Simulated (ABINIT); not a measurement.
# Au (Fm-3m) in ABINIT: further runs

One crystal, Au, is run at these levels: PBE, PBE+D3, PBE+D3(BJ), PBE+D4; tasks: equation of state.

Program: ABINIT 10.8.3 (patched build). These are calculated values, not measurements. Logs are shortened: lines on timing, memory, paths and dates and some standing lists are left out, and cuts for length are marked. The log counts tension as positive stress, the text compression.

**Measured values to compare with.**

From “Exploring toroidal anvil profiles for larger sample volumes above 4 Mbar”, 2024, pmc:11102561, for a bulk crystal of Au: bulk modulus 167 GPa.

The results are compared with them further down.

### 1 The structure

Symmetry: Fm-3m, No. 225, cubic system. Conventional cell: a = 4.070 Å, b = 4.070 Å, c = 4.070 Å, α = 90.00°, β = 90.00°, γ = 90.00°. Au (site symmetry m-3m) has 12 Au at 2.88 Å as nearest neighbours.

### 2 Equation of state, PBE

File run.py:

```python
import json, os
import numpy as np
from ase.eos import EquationOfState
from ase.units import GPa
from ase.calculators.abinit import Abinit, AbinitProfile
from ase import Atoms

atoms = Atoms(['Au'],
              cell=[[0.0, 2.035, 2.035], [2.035, 0.0, 2.035], [2.035, 2.035, 0.0]],
              scaled_positions=[[0.0, 0.0, 0.0]],
              pbc=True)

profile = AbinitProfile(command='abinit', pp_paths=[os.path.abspath('pseudos')])
params = dict(
    pps='pawxml', xc='PBE',
    ecut=544.2277,
    pawecutdg=1088.4554,
    pawxcdev=0,
    kptopt=1,
    ngkpt=[11, 11, 11],
    nshiftk=1,
    shiftk=[0.0, 0.0, 0.0],
    ixc=11,
    nband=10,
    occopt=3,
    tsmear=0.05,
    nstep=100,
    tolvrs=1e-09,
    prtwf=0,
    prtden=0,
)

cell0 = atoms.cell.copy()
volumes, energies = [], []
for i, x in enumerate([0.94, 0.96, 0.98, 1.0, 1.02, 1.04, 1.06]):
    atoms.set_cell(cell0 * x ** (1 / 3), scale_atoms=True)
    atoms.calc = Abinit(profile=profile, directory=f'v{i}', **params)
    volumes.append(atoms.get_volume() / len(atoms))
    energies.append(atoms.get_potential_energy(force_consistent=True) / len(atoms))
    print(f'{x:5.2f} {volumes[-1]:10.5f} A^3/atom {energies[-1]:14.6f} eV/atom', flush=True)
    json.dump(dict(volumes=volumes, energies=energies), open('results.json', 'w'))
v0, e0, b0 = EquationOfState(volumes, energies, eos='birchmurnaghan').fit()
print(f'V0 {v0:.4f} A^3/atom  E0 {e0:.6f} eV/atom  B0 {b0 / GPa:.2f} GPa')
```

Potentials or basis: JTH PAW PBE v2.0.

Started as:

```bash
python run.py
```

The log of the run:

```text
0.94   15.84350 A^3/atom    -929.289515 eV/atom
 0.96   16.18059 A^3/atom    -929.339044 eV/atom
 0.98   16.51769 A^3/atom    -929.376735 eV/atom
 1.00   16.85479 A^3/atom    -929.405093 eV/atom
 1.02   17.19188 A^3/atom    -929.423892 eV/atom
 1.04   17.52898 A^3/atom    -929.436391 eV/atom
 1.06   17.86607 A^3/atom    -929.441069 eV/atom
V0 17.9941 A^3/atom  E0 -929.441585 eV/atom  B0 138.72 GPa
```

abinit.in:

```text
ecut 544.2277 eV
ixc 11
kptopt 1
natom 1
nband 10
ngkpt
11 11 11
nshiftk 1
nsppol 1
nstep 100
occopt 3
pawecutdg 1088.4554 eV
pawxcdev 0
prtden 0
prtwf 0
shiftk
0.0 0.0 0.0
tolvrs 1e-09
tsmear 0.05 eV
#Definition of the unit cell
acell
1.00000000000000 1.00000000000000 1.00000000000000 Angstrom
rprim
0.00000000000000 2.07491209362921 2.07491209362921
2.07491209362921 0.00000000000000 2.07491209362921
2.07491209362921 2.07491209362921 0.00000000000000
chkprim 0 # Allow non-primitive cells
#Definition of the atom types
ntypat 1
znucl 79
#Enumerate different atomic species
typat
 1
pseudos "./pseudos/Au.GGA_PBE-JTH.xml"
#Definition of the atoms
xcart
0.00000000000000 0.00000000000000 0.00000000000000
chkexit 1 # abinit.exit file in the running directory terminates after the current SCF
```

abinit.abo:

```text
.Version 10.8.3 of ABINIT
 Symmetries : space group Fm -3 m (#225); Bravais cF (face-center cubic)
================================================================================
 Values of the parameters that define the memory need of the present run
     intxc =       0    ionmov =       0      iscf =      17    lmnmax =      18
     lnmax =       6     mgfft =      24  mpssoang =       3    mqgrid =    3001
     natom =       1  nloc_mem =       2    nspden =       1   nspinor =       1
    nsppol =       1      nsym =      48    n1xccc =       1    ntypat =       1
    occopt =       3   xclevel =       2
       mpw =         532          nfft =       13824          nkpt =          56
 PAW method is used; the additional fine FFT grid is defined by:
   mgfftf=        32    nfftf =     32768
================================================================================
================================================================================

--------------------------------------------------------------------------------
------------- Echo of variables that govern the present computation ------------
--------------------------------------------------------------------------------
 -outvars: echo values of preprocessed input variables --------
            acell      1.8897261259E+00  1.8897261259E+00  1.8897261259E+00 Bohr
              amu      1.96966540E+02
          chkexit           1
          chkprim           0
             ecut      1.99999991E+01 Hartree
                       outvar_i_n : Printing only first  50 k-points.
              ixc          11
                       outvar_i_n : Printing only first  50 k-points.
         kptrlatt       11    0    0      0   11    0      0    0   11
          kptrlen      6.09966877E+01
            natom           1
            nband          10
            ngfft          24      24      24
          ngfftdg          32      32      32
             nkpt          56
            nstep         100
             nsym          48
           ntypat           1
                       prtocc : prtvol=0, do not print more k-points.
           occopt           3
        pawecutdg      3.99999982E+01 Hartree
         pawxcdev           0
           prtden           0
            prtwf           0
            rprim      0.0000000000E+00  2.0749120936E+00  2.0749120936E+00
                       2.0749120936E+00  0.0000000000E+00  2.0749120936E+00
                       2.0749120936E+00  2.0749120936E+00  0.0000000000E+00
          spgroup         225
           tolvrs      1.00000000E-09
           tsmear      1.83746611E-03 Hartree
            typat      1
           useylm           1
                       outvars : Printing only first  50 k-points.
            znucl       79.00000

================================================================================

 chkinp: Checking input parameters for consistency.

================================================================================
== DATASET  1 ==================================================================

--- !DatasetInfo
iteration_state: {dtset: 1, }
dimensions: {natom: 1, nkpt: 56, mband: 10, nsppol: 1, nspinor: 1, nspden: 1, mpw: 532, }
cutoff_energies: {ecut:  20.0, pawecutdg:  40.0, }
electrons: {nelect:   1.10000000E+01, charge:   0.00000000E+00, occopt:   3.00000000E+00, tsmear:   1.83746611E-03, }
meta: {optdriver: 0, ionmov: 0, optcell: 0, iscf: 17, paral_kgb: 0, }
...

 Exchange-correlation functional for the present dataset will be:
  GGA: Perdew-Burke-Ernzerhof functional - ixc=11
  J.P.Perdew, K.Burke, M.Ernzerhof, PRL 77, 3865 (1996)

 Real(R)+Recip(G) space primitive vectors, cartesian coordinates (Bohr,Bohr^-1):
 R(1)=  0.0000000  3.9210156  3.9210156  G(1)= -0.1275180  0.1275180  0.1275180
 R(2)=  3.9210156  0.0000000  3.9210156  G(2)=  0.1275180 -0.1275180  0.1275180
 R(3)=  3.9210156  3.9210156  0.0000000  G(3)=  0.1275180  0.1275180 -0.1275180
 Unit cell volume ucvol=  1.2056624E+02 bohr^3
[... 73 lines left out ...]
lattice_vectors:
- [  0.0000000,   3.9210156,   3.9210156, ]
- [  3.9210156,   0.0000000,   3.9210156, ]
- [  3.9210156,   3.9210156,   0.0000000, ]
lattice_lengths: [   5.54515,    5.54515,    5.54515, ]
lattice_angles: [ 60.000,  60.000,  60.000, ] # degrees, (23, 13, 12)
lattice_volume:   1.2056624E+02
convergence: {deltae:  1.646E-11, res2:  4.566E-10, residm:  2.894E-05, diffor: null, }
etotal    :  -3.41563100E+01
entropy   :   0.00000000E+00
fermie    :   2.63248574E-01
cartesian_stress_tensor: # hartree/bohr^3
- [ -2.67287096E-05,   0.00000000E+00,   0.00000000E+00, ]
- [  0.00000000E+00,  -2.67287096E-05,   0.00000000E+00, ]
- [  0.00000000E+00,   0.00000000E+00,  -2.67287096E-05, ]
pressure_GPa:   7.8639E-01
xred      :
- [  0.0000E+00,   0.0000E+00,   0.0000E+00, Au]
cartesian_forces: # hartree/bohr
- [ -0.00000000E+00,  -0.00000000E+00,  -0.00000000E+00, ]
force_length_stats: {min:   0.00000000E+00, max:   0.00000000E+00, mean:   0.00000000E+00, }
...

 Integrated electronic density in atomic spheres:
 ------------------------------------------------
 Atom  Sphere_radius  Integrated_density
    1        2.50870          9.43920751

================================================================================

 ----iterations are completed or convergence reached----

 Mean square residual over all n,k,spin=   66.578E-09; max=  28.936E-06
 reduced coordinates (array xred) for    1 atoms
       0.000000000000      0.000000000000      0.000000000000
 rms dE/dt=  0.0000E+00; max dE/dt=  0.0000E+00; dE/dt below (all hartree)
    1       0.000000000000      0.000000000000      0.000000000000

 cartesian coordinates (angstrom) at end:
    1      0.00000000000000     0.00000000000000     0.00000000000000

 cartesian forces (hartree/bohr) at end:
    1     -0.00000000000000    -0.00000000000000    -0.00000000000000
 frms,max,avg= 0.0000000E+00 0.0000000E+00   0.000E+00  0.000E+00  0.000E+00 h/b

 cartesian forces (eV/Angstrom) at end:
    1     -0.00000000000000    -0.00000000000000    -0.00000000000000
 frms,max,avg= 0.0000000E+00 0.0000000E+00   0.000E+00  0.000E+00  0.000E+00 e/A
 length scales=  1.889726125908  1.889726125908  1.889726125908 bohr
              =  1.000000000000  1.000000000000  1.000000000000 angstroms
 Fermi (or HOMO) energy (hartree) =   0.26325   Average Vxc (hartree)=  -0.42468
 Eigenvalues (hartree) for nkpt=  56  k points:
 kpt#   1, nband= 10, wtk=  0.00075, kpt=  0.0000  0.0000  0.0000 (reduced coord)
  -0.08452    0.09654    0.09654    0.09654    0.14766    0.14766    0.81792    0.95050
   0.95050    0.95050
      occupation numbers for kpt#   1
   2.00000    2.00000    2.00000    2.00000    2.00000    2.00000    0.00000    0.00000
   0.00000    0.00000
 prteigrs : prtvol=0 or 1, do not print more k-points.

--- !EnergyTerms
iteration_state     : {dtset: 1, }
comment             : Components of total free energy in Hartree
kinetic             :  9.21965898335416E+00
hartree             :  3.85521823809149E+00
xc                  : -2.98233174885214E+00
Ewald energy        : -3.53714680488763E+01
psp_core            :  3.21161696181062E+00
local_psp           : -1.44133016976681E+01
PAW spherical_terms :  2.32430889394012E+00
internal            : -3.41562984182001E+01
'-kT*entropy'       : -3.08694786113356E-05
total_energy        : -3.41563292876788E+01
total_energy_eV     : -9.29441068991940E+02
...

--- !EnergyTermsDC
iteration_state     : {dtset: 1, }
comment             : '"Double-counting" decomposition of free energy'
band_energy         :  1.23067329869500E+00
Ewald energy        : -3.53714680488763E+01
psp_core            :  3.21161696181062E+00
xc_dc               : -3.29735857359089E+00
PAW spherical_terms :  7.02571929638327E-02
internal            : -3.41562791689977E+01
'-kT*entropy'       : -3.08694786113356E-05
total_energy_dc     : -3.41563100384764E+01
total_energy_dc_eV  : -9.29440545194458E+02
...

--- !EnergyTermsWithPAWCore
iteration_state     : {dtset: 1, }
comment             : 'Components of total free energy, including PAW core contributions'
Total energy        : -1.90119895357142E+04
Total energy DC     : -1.90119895164650E+04
Total energy (eV)   : -5.17342590560868E+05
Total energy DC (eV): -5.17342590037070E+05
...

 Cartesian components of stress tensor (hartree/bohr^3)
  sigma(1 1)= -2.67287096E-05  sigma(3 2)=  0.00000000E+00
  sigma(2 2)= -2.67287096E-05  sigma(3 1)=  0.00000000E+00
  sigma(3 3)= -2.67287096E-05  sigma(2 1)=  0.00000000E+00

-Cartesian components of stress tensor (GPa)         [Pressure=  7.8639E-01 GPa]
- sigma(1 1)= -7.86385787E-01  sigma(3 2)=  0.00000000E+00
- sigma(2 2)= -7.86385787E-01  sigma(3 1)=  0.00000000E+00
- sigma(3 3)= -7.86385787E-01  sigma(2 1)=  0.00000000E+00

== END DATASET(S) ==============================================================
================================================================================

 -outvars: echo values of variables after computation  --------
            acell      1.8897261259E+00  1.8897261259E+00  1.8897261259E+00 Bohr
           etotal     -3.4156310038E+01
            fcart     -0.0000000000E+00 -0.0000000000E+00 -0.0000000000E+00
            rprim      0.0000000000E+00  2.0749120936E+00  2.0749120936E+00
                       2.0749120936E+00  0.0000000000E+00  2.0749120936E+00
                       2.0749120936E+00  2.0749120936E+00  0.0000000000E+00
           strten     -2.6728709639E-05 -2.6728709639E-05 -2.6728709639E-05
                       0.0000000000E+00  0.0000000000E+00  0.0000000000E+00
 Calculation completed.
```

It took 1.9 min on 1 thread of Arm Neoverse V2, shared host; peak memory 0.1 GiB.

Results:

| Quantity | Value |
| --- | --- |
| Equilibrium volume | 17.99 Å³/atom (rough: see the caveat) |
| Bulk modulus | 139 GPa (rough) |

Energy against volume, from the lowest point:
| volume (Å³/atom) | energy (meV/atom) |
| --- | --- |
| 15.843 | 151.55 |
| 16.181 | 102.02 |
| 16.518 | 64.33 |
| 16.855 | 35.98 |
| 17.192 | 17.18 |
| 17.529 | 4.68 |
| 17.866 | 0.00 |

Caveat: pressures at fixed basis lie under the slope of the energies; the minimum lies near or beyond the end of the volumes run; the log and the count of SCF iterations are those of the last ABINIT call alone. Spin-orbit coupling is left out, which matters for the levels of Au.

### 3 Equation of state, PBE+D3

Edit run.py of step 2 so:

```diff
@@ -4,2 +4,4 @@
 from ase.units import GPa
+from ase.calculators.mixing import SumCalculator
+from dftd3.ase import DFTD3
 from ase.calculators.abinit import Abinit, AbinitProfile
@@ -36,8 +38,9 @@
     atoms.set_cell(cell0 * x ** (1 / 3), scale_atoms=True)
-    atoms.calc = Abinit(profile=profile, directory=f'v{i}', **params)
+    atoms.calc = SumCalculator([Abinit(profile=profile, directory=f'v{i}', **params), DFTD3(method='pbe', damping='d3zero')])
     volumes.append(atoms.get_volume() / len(atoms))
-    energies.append(atoms.get_potential_energy(force_consistent=True) / len(atoms))
+    dft, disp = atoms.calc.mixer.calcs
+    energies.append((dft.get_property('free_energy', atoms) + disp.get_property('energy', atoms)) / len(atoms))
     print(f'{x:5.2f} {volumes[-1]:10.5f} A^3/atom {energies[-1]:14.6f} eV/atom', flush=True)
     json.dump(dict(volumes=volumes, energies=energies), open('results.json', 'w'))
-v0, e0, b0 = EquationOfState(volumes, energies, eos='birchmurnaghan').fit()
+v0, e0, b0 = EquationOfState(volumes, energies, eos='murnaghan').fit()
 print(f'V0 {v0:.4f} A^3/atom  E0 {e0:.6f} eV/atom  B0 {b0 / GPa:.2f} GPa')
```

Potentials or basis: JTH PAW PBE v2.0.

Started as:

```bash
python run.py
```

Run time: 1.9 min. Hardware: 1 thread of Arm Neoverse V2, shared host; peak memory 0.1 GiB.

The run converged. Its results:

```yaml
Equilibrium_volume: 17.27 Å³/atom
Bulk_modulus: 153 GPa
Pressure_derivative_of_the_bulk_modulus: "6.8 (rough: it moves with the points fitted)"
```

Energy against volume, from the lowest point:
| volume (Å³/atom) | energy (meV/atom) |
| --- | --- |
| 15.843 | 69.37 |
| 16.181 | 37.83 |
| 16.518 | 16.96 |
| 16.855 | 4.26 |
| 17.192 | 0.00 |
| 17.529 | 0.96 |
| 17.866 | 8.70 |

Caveat: pressures at fixed basis lie under the slope of the energies; the log and the count of SCF iterations are those of the last ABINIT call alone. Spin-orbit coupling is left out, which matters for the levels of Au.

### 4 Equation of state, PBE+D3(BJ)

Edit run.py of step 3 so:

```diff
@@ -38,3 +38,3 @@
     atoms.set_cell(cell0 * x ** (1 / 3), scale_atoms=True)
-    atoms.calc = SumCalculator([Abinit(profile=profile, directory=f'v{i}', **params), DFTD3(method='pbe', damping='d3zero')])
+    atoms.calc = SumCalculator([Abinit(profile=profile, directory=f'v{i}', **params), DFTD3(method='pbe', damping='d3bj')])
     volumes.append(atoms.get_volume() / len(atoms))
@@ -44,3 +44,3 @@
     json.dump(dict(volumes=volumes, energies=energies), open('results.json', 'w'))
-v0, e0, b0 = EquationOfState(volumes, energies, eos='murnaghan').fit()
+v0, e0, b0 = EquationOfState(volumes, energies, eos='vinet').fit()
 print(f'V0 {v0:.4f} A^3/atom  E0 {e0:.6f} eV/atom  B0 {b0 / GPa:.2f} GPa')
```

Started as:

```bash
python run.py
```

It took 1.9 min on 1 thread of Arm Neoverse V2, shared host; peak memory 0.1 GiB.

It converged, with:

```
Equilibrium volume                      : 17.29 Å³/atom
Bulk modulus                            : 164 GPa
Pressure derivative of the bulk modulus : 6.3 (rough: it moves with the points fitted)
```

Energy against volume, from the lowest point:
```tsv
volume (Å³/atom)	energy (meV/atom)
15.843	75.97
16.181	41.98
16.518	19.19
16.855	5.11
17.192	0.00
17.529	0.63
17.866	8.57
```

Caveat: pressures at fixed basis lie under the slope of the energies; the log and the count of SCF iterations are those of the last ABINIT call alone. Spin-orbit coupling is left out, which matters for the levels of Au.

### 5 Equation of state, PBE+D4

Edit run.py of step 4 so:

```diff
@@ -5,3 +5,3 @@
 from ase.calculators.mixing import SumCalculator
-from dftd3.ase import DFTD3
+from dftd4.ase import DFTD4
 from ase.calculators.abinit import Abinit, AbinitProfile
@@ -38,3 +38,3 @@
     atoms.set_cell(cell0 * x ** (1 / 3), scale_atoms=True)
-    atoms.calc = SumCalculator([Abinit(profile=profile, directory=f'v{i}', **params), DFTD3(method='pbe', damping='d3bj')])
+    atoms.calc = SumCalculator([Abinit(profile=profile, directory=f'v{i}', **params), DFTD4(method='pbe')])
     volumes.append(atoms.get_volume() / len(atoms))
@@ -44,3 +44,3 @@
     json.dump(dict(volumes=volumes, energies=energies), open('results.json', 'w'))
-v0, e0, b0 = EquationOfState(volumes, energies, eos='vinet').fit()
+v0, e0, b0 = EquationOfState(volumes, energies, eos='sjeos').fit()
 print(f'V0 {v0:.4f} A^3/atom  E0 {e0:.6f} eV/atom  B0 {b0 / GPa:.2f} GPa')
```

Started as:

```bash
python run.py
```

Wall time 1.9 min (1 thread of Arm Neoverse V2, shared host); peak memory 0.1 GiB.

Results (log left out):

```yaml
Equilibrium_volume: 17.35 Å³/atom
Bulk_modulus: 163 GPa
Pressure_derivative_of_the_bulk_modulus: "6.3 (rough: it moves with the points fitted)"
```

Energy against volume, from the lowest point:
```
volume (Å³/atom)  energy (meV/atom)
          15.843              82.13
          16.181              46.55
          16.518              22.26
          16.855               6.84
          17.192               0.51
          17.529               0.00
          17.866               6.91
```

Caveat: pressures at fixed basis lie under the slope of the energies; the log and the count of SCF iterations are those of the last ABINIT call alone. Spin-orbit coupling is left out, which matters for the levels of Au.

### 6 Overview

| level | dispersion computed by | V0 of scaled cells (Å³/atom) | B0 (GPa) |
| --- | --- | --- | --- |
| PBE | - | - | - |
| PBE+D3 | simple-dftd3 1.7.0 | 17.27 | 153 |
| PBE+D3(BJ) | simple-dftd3 1.7.0 | 17.29 | 164 |
| PBE+D4 | dftd4 4.3.1 | 17.35 | 163 |

Alike in all rows: task equation of state; potentials or basis JTH PAW PBE v2.0; no spin polarisation; cell as given; k mesh 11 × 11 × 11; cutoff (eV) 544; smearing fermi-dirac 0.05 eV.

Caveats: pressures at fixed basis lie under the slope of the energies; the minimum lies near or beyond the end of the volumes run (some runs).

Total energies depend on the potentials used, so only differences within one code and one set of settings carry meaning.

### 7 How close it comes

Step 3. Measured bulk modulus of Au: 167 GPa (quoted in “Exploring toroidal anvil profiles for larger sample volumes above 4 Mbar”, 2024, pmc:11102561). This calculation gives 153 GPa (-8.5 %). The fit is for a static lattice scaled at fixed shape and fixed fractional positions.

Step 4. Against the measured bulk modulus of Au, 167 GPa (quoted in “Exploring toroidal anvil profiles for larger sample volumes above 4 Mbar”, 2024, pmc:11102561), the calculated 164 GPa is off by -1.7 %. The fit is for a static lattice scaled at fixed shape and fixed fractional positions.

Step 5. Measured bulk modulus of Au: 167 GPa (quoted in “Exploring toroidal anvil profiles for larger sample volumes above 4 Mbar”, 2024, pmc:11102561). This calculation gives 163 GPa (-2.2 %). The fit is for a static lattice scaled at fixed shape and fixed fractional positions.
